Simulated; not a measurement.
# Sn (I4/mmm): notebook

The runs below take Sn through band structure, single point, equation of state, with LDA.

Everything below comes from runs of the program. Logs are shortened: lines on timing, memory, paths and dates and some standing lists are left out, and cuts for length are marked.

### Step 1. The crystal as given

The structure is tetragonal, space group I4/mmm (No. 139). Conventional cell: a = 4.058 Å, b = 4.058 Å, c = 3.322 Å, α = 90.00°, β = 90.00°, γ = 90.00°. Sn (site symmetry 4/mmm) is surrounded by 10 Sn at 3.32 Å.

This isn't the form of Sn at room conditions, which is tetragonal (white tin).

### Step 2. Band structure, LDA

Contents of input.yaml:

```yaml
crystal:
  lattice:
    - [-2.029189411, 2.029189411, 1.6607599896]
    - [2.029189411, -2.029189411, 1.6607599896]
    - [2.029189411, 2.029189411, -1.6607599896]
  atoms:
    - { symbol: Sn, position: [0.0, 0.0, 0.0] }
kpoints:
  mp_grid: { grid: [10, 10, 10] }
  band_path:
    path:
      - [0.0, 0.0, 0.0]
      - [0.0, 0.0, 0.5]
      - [-0.5, 0.5, 0.5]
      - [0.0, 0.0, 0.0]
      - [0.4174590337, 0.4174590337, -0.4174590337]
      - [0.25, 0.25, 0.25]
      - [0.0, 0.5, 0.0]
      - [-0.4174590337, 0.5825409663, 0.4174590337]
    npoints: 6
scf:
  occupations: { method: fermi_dirac, width: 0.05 }
hamiltonian:
  xc: lda
  pseudopotentials: { kind: all_electron, lapw: { basis_error: 0.001 } }
output:
  forces: true
  stress: true
  eigenvalues: true
```

Potentials or basis: all-electron LAPW, scalar-relativistic.

The run is started by

```bash
$ dft run input.yaml --threads 1 --pin off --max-ram 3072MiB --backend cpu --events-out ev --progress --plain --runs-dir out
```

The log of the run:

```text
Warning: RAYON_NUM_THREADS=1 ignored (pool sized by the plan → 1); use --threads N
LAPW: plane waves up to 6.615 Å⁻¹, error target 1.0e-3 eV per atom; small_component_spin mean_spin; Sn in spheres of 1.658 Å, 22 of its electrons in bands, Dirac shells [] (how accurate: hamiltonian.pseudopotentials.lapw.basis_error, Limitations)
Engine: dft, x86_64-unknown-linux-gnu
Pseudopotentials: kind: all_electron
Pseudopotential: Sn, LAPW, valence charge 22, lapw/all_electron/scalar/gaussian/Sn, Koelling and Harmon's equation, gaussian nucleus
Functional definition: SPW92
  exchange = slater_x
  correlation = pw_c
Crystal: 1 atoms, lattice volume = 27.353 Å³
Basis set: ecut = 166.7156272562064 eV, 127 PW (Γ), exchange–correlation at level 2
Bands: 15, of which v1, the nominal top of the filled ones, is band 11 counted from 1 (10 counted from 0)
Symmetry: 16 space group operations
Space group: I4/mmm (ITA 139), of the structure as read, at distance tolerance 3.0e-5 Å
k-points: 102 of 1000
Non-local potential: Sn, projectors of the file, none
Initial density: superposition of atomic densities (chi_scale 0.1, normalization cell)
Initial wavefunctions: plane waves of lowest kinetic energy (no species holds an atomic orbital)
Functional: x = slater, c = lda
iter 1 solved again at ethr=1.66e-5 eV; its pass at ethr=1.00e-1 eV (dr2=3.64e-3 eV) is discarded
SCF iter   1: F=—  HF=-167944.881065 eV  |F-HF|=—  |Δ(HF+E_count)|=         —  Δρ=4.54e-3  dr2=3.70e-3  ethr=1.66e-5  ⟨swp⟩=3.9  Hψ=11288  notcnv=0
preconditioner: auto → Kerker (q_TF=auto, 2.631 Å⁻¹)  [metal: Δε(μ)=0.126 eV  Ē_g=22.815 eV  σ=0.050 eV  W_gap=0.46  n_scr=12 (ndim 8)  ℏωp=26.6 eV  f_vac=0.000  D(μ)=0.60/eV (n_scr^D=0)]
SCF iter   2: F=—  HF=-167944.865941 eV  |F-HF|=—  |Δ(HF+E_count)|=   1.51e-2  Δρ=2.71e-3  dr2=1.63e-3  ethr=1.66e-5  ⟨swp⟩=2.0  Hψ=4393  notcnv=0
SCF iter   3: F=—  HF=-167944.864653 eV  |F-HF|=—  |Δ(HF+E_count)|=   1.29e-3  Δρ=1.59e-3  dr2=6.55e-4  ethr=7.40e-6  ⟨swp⟩=2.0  Hψ=4392  notcnv=0
SCF iter   4: F=—  HF=-167944.864572 eV  |F-HF|=—  |Δ(HF+E_count)|=   8.12e-5  Δρ=7.47e-4  dr2=1.74e-4  ethr=2.98e-6  ⟨swp⟩=2.0  Hψ=4392  notcnv=0
iter 5 solved again at ethr=1.79e-8 eV; its pass at ethr=7.91e-7 eV (dr2=3.94e-6 eV) is discarded
SCF iter   5: F=—  HF=-167944.864582 eV  |F-HF|=—  |Δ(HF+E_count)|=   1.03e-5  Δρ=1.09e-4  dr2=3.92e-6  ethr=1.79e-8  ⟨swp⟩=2.0  Hψ=7458  notcnv=0
SCF iter   6: F=—  HF=-167944.864582 eV  |F-HF|=—  |Δ(HF+E_count)|=   4.31e-7  Δρ=3.20e-5  dr2=2.15e-7  ethr=1.78e-8  ⟨swp⟩=2.0  Hψ=4392  notcnv=0
SCF iter   7: F=-167944.864582 eV  HF=-167944.864582 eV  |F-HF|=1.75e-10  |Δ(HF+E_count)|=   4.65e-8  Δρ=6.05e-6  dr2=1.09e-8  ethr=9.78e-10  ⟨swp⟩=2.0  Hψ=4392  notcnv=0
SCF 1 converged in 7 iterations: F = -167944.864582 eV  dr2 = 1.09e-8
NSCF: frozen V_eff on 43 k-points
SCF converged after 7 iterations
Free energy (F): -167944.864582 eV
Harris-Foulkes:  -167944.864582 eV  (|F-HF|=1.75e-10)
Internal energy: -167944.859648 eV  (E = F + TS)
E sigma→0 (E₀):  -167944.862115 eV
Entropy (-TS):   -0.004934 eV (-4.934 meV/atom)
Fermi energy:    13.264750 eV
--- Per-component energies (eV) ---
  E_band       = -705.663743
  E_kinetic    = 176583.061038
  E_xc         = -4350.971636
  E_electrostatic = -340176.949049  (all electrons and nuclei)
  E_smearing   = -0.004934  (= −TS)
  E_closure    = 0.000000  (closes the sum)
  E_atoms      = -167940.446540  (free atoms, spherical and without spin; not in F)
  Σ components = -167944.864582   (vs F -167944.864582, Δ=0.00e0)
  Basis errors (estimates in eV, not in F): energy 2.2e-4 per atom: plane waves 2.2e-4 (1.1e-4 summed), levels above the bands 3.8e-89, relativity 1.4e-9, radial functions 3.7e-6, core shells 1.5e-10; eigenvalues (radial functions only) 1.8e-5; not estimated: angular momenta, meshes, grids; target (lapw.basis_error) 1.0e-3; muffin-tin radii Sn 1.658 Å
--- Forces (eV/Å), atoms counted from 1 ---
  atom   1  Sn    -0.00000000    -0.00000000     0.00000000
  max |Σ_I F_I| component: 3.94e-31 eV/Å
--- Stress (GPa, compression-positive) ---
       -3.391358       0.000000       0.000000
        0.000000      -3.391358       0.000000
        0.000000       0.000000      -2.779767
  P = ⅓ Tr σ = -3.1875 GPa (-31.875 kbar)
--- Band table (eV; the first three rows and the last of 102) ---
  k-point 0: bands = ["-115.6494", "-71.5701", "-71.5622", "-71.5622", "-8.1165", "-8.0397", "-8.0397", "-8.0374", "-7.9201", "2.2386", "19.9780", "19.9780", "22.4638", "23.6527", "24.7630"]
  k-point 1: bands = ["-115.6494", "-71.5702", "-71.5625", "-71.5622", "-8.1063", "-8.0420", "-8.0416", "-8.0246", "-7.9245", "2.4255", "18.0020", "20.1089", "21.9061", "24.2502", "25.0436"]
  k-point 2: bands = ["-115.6494", "-71.5704", "-71.5633", "-71.5621", "-8.0814", "-8.0513", "-8.0481", "-7.9848", "-7.9357", "2.9853", "15.0359", "20.4422", "20.8350", "24.4254", "24.6895"]
  k-point 101: bands = ["-115.6491", "-71.5718", "-71.5650", "-71.5650", "-8.1512", "-8.0845", "-7.8938", "-7.8938", "-7.8625", "9.7521", "11.7515", "11.7515", "15.7945", "16.4967", "19.5099"]
```

bands.tsv:

```text
# k_distance	band_0	band_1	band_2	band_3	band_4	band_5	band_6	band_7	band_8	band_9	band_10	band_11	band_12	band_13	band_14
# fermi_ev = 13.264750
[... 15 lines left out ...]
0.547372	-128.914087	-84.835280	-84.828504	-84.826864	-21.336619	-21.316658	-21.316558	-21.224800	-21.207358	-9.862421	0.342234	7.052336	7.364127	11.003584	11.206234
0.729829	-128.914050	-84.835489	-84.829274	-84.826814	-21.341905	-21.322767	-21.297030	-21.218498	-21.184472	-8.981610	-1.847807	6.341535	7.595941	10.720567	11.200142
0.912286	-128.914023	-84.835643	-84.829837	-84.826777	-21.350018	-21.327238	-21.278856	-21.226626	-21.154734	-7.955133	-3.673463	5.888906	7.682071	10.536721	11.157070
[... 35 lines left out ...]
8.189611	-128.913877	-84.837162	-84.829333	-84.829330	-21.334278	-21.324323	-21.211594	-21.201589	-21.148852	-3.879156	-1.352253	-0.672067	0.017825	4.134737	11.376393
8.356329	-128.913870	-84.836933	-84.829528	-84.829528	-21.368161	-21.336710	-21.183059	-21.183059	-21.142737	-3.495248	-1.080617	-1.080617	0.065744	3.549867	9.640045
```

Run time: 6.8 s. Hardware: 1 thread of AMD EPYC 7R43 (Zen 3), shared host; peak memory 0.31 GiB.

What came out:

- Free energy: -167944.8646 eV
- Pressure: -3.2 GPa
- Band gap along the path: none (metal or under the smearing width)

Stress tensor (GPa, compression positive):
```
-3.39  0.00  0.00
 0.00 -3.39  0.00
 0.00  0.00 -2.78
```

Levels at the corners of the path, in eV from the Fermi level:
| point | band 8 | band 9 | band 10 | band 11 | band 12 | band 13 | band 14 | band 15 |
| --- | --- | --- | --- | --- | --- | --- | --- | --- |
| Γ | -21.30 | -21.18 | -11.03 | 6.71 | 6.71 | 9.20 | 10.39 | 11.50 |
| X | -21.23 | -21.14 | -7.31 | -4.59 | 5.73 | 7.69 | 10.47 | 11.06 |
| M | -21.16 | -21.13 | -3.51 | -1.51 | -1.51 | 2.53 | 3.23 | 6.25 |
| Γ | -21.30 | -21.18 | -11.03 | 6.71 | 6.71 | 9.20 | 10.39 | 11.50 |
| Z | -21.18 | -21.14 | -3.50 | -1.08 | -1.08 | 0.07 | 3.55 | 9.64 |
| P | -21.22 | -21.18 | -4.97 | -2.08 | -0.81 | -0.81 | 15.45 | 15.45 |
| N | -21.16 | -21.14 | -5.82 | -4.08 | 3.06 | 4.33 | 7.29 | 7.54 |
| Z1 | -21.18 | -21.14 | -3.50 | -1.08 | -1.08 | 0.07 | 3.55 | 9.64 |

Caveat: spin-orbit coupling is left out, which moves the levels of the heavy elements.

### Step 3. Single point, LDA, 25.71 Å³/atom (volume scaled by 0.94)

Contents of input.yaml:

```yaml
crystal:
  lattice:
    - [-1.987765759, 1.987765759, 1.6268574157]
    - [1.987765759, -1.987765759, 1.6268574157]
    - [1.987765759, 1.987765759, -1.6268574157]
  atoms:
    - { symbol: Sn, position: [0.0, 0.0, 0.0] }
kpoints:
  mp_grid: { grid: [10, 10, 10] }
scf:
  occupations: { method: fermi_dirac, width: 0.05 }
hamiltonian:
  xc: lda
  pseudopotentials: { kind: all_electron, lapw: { basis_error: 0.001 } }
output:
  forces: true
  stress: true
  eigenvalues: true
```

Potentials or basis: all-electron LAPW, scalar-relativistic.

The run is started by

```bash
$ dft run input.yaml --threads 1 --pin off --max-ram 3072MiB --backend cpu --events-out ev --progress --plain --runs-dir out
```

Wall time 5.6 s (1 thread of AMD EPYC 7R43 (Zen 3), shared host); peak memory 0.28 GiB.

Results (log left out):

| Item | Value |
| --- | --- |
| Free energy | -167944.8826 eV |
| Pressure | -0.1 GPa |
| Band gap on the k mesh | none (metal or under the smearing width) |

### Step 4. Single point, LDA, 26.26 Å³/atom (volume scaled by 0.96)

Changes to input.yaml since step 3:

```diff
@@ -2,5 +2,5 @@
   lattice:
-    - [-1.987765759, 1.987765759, 1.6268574157]
-    - [1.987765759, -1.987765759, 1.6268574157]
-    - [1.987765759, 1.987765759, -1.6268574157]
+    - [-2.0017645706, 2.0017645706, 1.6383145356]
+    - [2.0017645706, -2.0017645706, 1.6383145356]
+    - [2.0017645706, 2.0017645706, -1.6383145356]
   atoms:
```

The run is started by

```bash
$ dft run input.yaml --threads 1 --pin off --max-ram 3072MiB --backend cpu --events-out ev --progress --plain --runs-dir out
```

Wall time 5.9 s (1 thread of AMD EPYC 7R43 (Zen 3), shared host); peak memory 0.3 GiB.

The run converged. Its results:

* Free energy: -167944.8801 eV
* Pressure: -1.3 GPa
* Band gap on the k mesh: none (metal or under the smearing width)

### Step 5. Single point, LDA, 26.81 Å³/atom (volume scaled by 0.98)

Changes to input.yaml since step 4:

```diff
@@ -2,5 +2,5 @@
   lattice:
-    - [-2.0017645706, 2.0017645706, 1.6383145356]
-    - [2.0017645706, -2.0017645706, 1.6383145356]
-    - [2.0017645706, 2.0017645706, -1.6383145356]
+    - [-2.0155702798, 2.0155702798, 1.6496136136]
+    - [2.0155702798, -2.0155702798, 1.6496136136]
+    - [2.0155702798, 2.0155702798, -1.6496136136]
   atoms:
```

The run is started by

```bash
$ dft run input.yaml --threads 1 --pin off --max-ram 3072MiB --backend cpu --events-out ev --progress --plain --runs-dir out
```

It took 5.9 s on 1 thread of AMD EPYC 7R43 (Zen 3), shared host; peak memory 0.3 GiB.

Results (log left out):

* Free energy: -167944.8740 eV
* Pressure: -2.3 GPa
* Band gap on the k mesh: none (metal or under the smearing width)

### Step 6. Single point, LDA, 27.35 Å³/atom

Changes to input.yaml since step 5:

```diff
@@ -2,5 +2,5 @@
   lattice:
-    - [-2.0155702798, 2.0155702798, 1.6496136136]
-    - [2.0155702798, -2.0155702798, 1.6496136136]
-    - [2.0155702798, 2.0155702798, -1.6496136136]
+    - [-2.029189411, 2.029189411, 1.6607599896]
+    - [2.029189411, -2.029189411, 1.6607599896]
+    - [2.029189411, 2.029189411, -1.6607599896]
   atoms:
```

Potentials or basis: all-electron LAPW, scalar-relativistic.

The run is started by

```bash
$ dft run input.yaml --threads 1 --pin off --max-ram 3072MiB --backend cpu --events-out ev --progress --plain --runs-dir out
```

It took 6 s on 1 thread of AMD EPYC 7R43 (Zen 3), shared host; peak memory 0.28 GiB.

Results (log left out):

```
Free energy            : -167944.8646 eV
Pressure               : -3.2 GPa
Band gap on the k mesh : none (metal or under the smearing width)
```

### Step 7. Single point, LDA, 27.90 Å³/atom (volume scaled by 1.02)

Changes to input.yaml since step 6:

```diff
@@ -2,5 +2,5 @@
   lattice:
-    - [-2.029189411, 2.029189411, 1.6607599896]
-    - [2.029189411, -2.029189411, 1.6607599896]
-    - [2.029189411, 2.029189411, -1.6607599896]
+    - [-2.0426281431, 2.0426281431, 1.6717587207]
+    - [2.0426281431, -2.0426281431, 1.6717587207]
+    - [2.0426281431, 2.0426281431, -1.6717587207]
   atoms:
```

The run is started by

```bash
$ dft run input.yaml --threads 1 --pin off --max-ram 3072MiB --backend cpu --events-out ev --progress --plain --runs-dir out
```

Wall time 5.7 s (1 thread of AMD EPYC 7R43 (Zen 3), shared host); peak memory 0.31 GiB.

It converged, with:

- Free energy: -167944.8523 eV
- Pressure: -4.0 GPa
- Band gap on the k mesh: none (metal or under the smearing width)

### Step 8. Single point, LDA, 28.45 Å³/atom (volume scaled by 1.04)

Changes to input.yaml since step 7:

```diff
@@ -2,5 +2,5 @@
   lattice:
-    - [-2.0426281431, 2.0426281431, 1.6717587207]
-    - [2.0426281431, -2.0426281431, 1.6717587207]
-    - [2.0426281431, 2.0426281431, -1.6717587207]
+    - [-2.0558923339, 2.0558923339, 1.682614601]
+    - [2.0558923339, -2.0558923339, 1.682614601]
+    - [2.0558923339, 2.0558923339, -1.682614601]
   atoms:
```

The run is started by

```bash
$ dft run input.yaml --threads 1 --pin off --max-ram 3072MiB --backend cpu --events-out ev --progress --plain --runs-dir out
```

Run time: 7.7 s. Hardware: 1 thread of AMD EPYC 7R43 (Zen 3), shared host; peak memory 0.3 GiB.

Results (log left out):

```
Free energy            : -167944.8375 eV
Pressure               : -4.7 GPa
Band gap on the k mesh : none (metal or under the smearing width)
```

### Step 9. Single point, LDA, 28.99 Å³/atom (volume scaled by 1.06)

Changes to input.yaml since step 8:

```diff
@@ -2,5 +2,5 @@
   lattice:
-    - [-2.0558923339, 2.0558923339, 1.682614601]
-    - [2.0558923339, -2.0558923339, 1.682614601]
-    - [2.0558923339, 2.0558923339, -1.682614601]
+    - [-2.0689875426, 2.0689875426, 1.6933321804]
+    - [2.0689875426, -2.0689875426, 1.6933321804]
+    - [2.0689875426, 2.0689875426, -1.6933321804]
   atoms:
```

Potentials or basis: all-electron LAPW, scalar-relativistic.

The run is started by

```bash
$ dft run input.yaml --threads 1 --pin off --max-ram 3072MiB --backend cpu --events-out ev --progress --plain --runs-dir out
```

Run time: 6 s. Hardware: 1 thread of AMD EPYC 7R43 (Zen 3), shared host; peak memory 0.31 GiB.

It converged, with:

```
Free energy            : -167944.8205 eV
Pressure               : -5.3 GPa
Band gap on the k mesh : none (metal or under the smearing width)
```

### Step 10. Equation of state, LDA

This step only gathers the single runs of the series.

Results:

- Equilibrium volume: 25.65 Å³/atom (rough: see the caveat)
- Bulk modulus at fixed shape and positions: 58 GPa (rough)

Energy against volume, from the lowest point:
| volume (Å³/atom) | energy (meV/atom) |
| --- | --- |
| 25.712 | 0.00 |
| 26.259 | 2.47 |
| 26.806 | 8.63 |
| 27.353 | 18.03 |
| 27.901 | 30.30 |
| 28.448 | 45.08 |
| 28.995 | 62.08 |

Caveat: the minimum lies near or beyond the end of the volumes run; the cell was scaled at fixed shape and fractional positions, which overstates the stiffness of a crystal with free parameters, most of all of layers and chains.
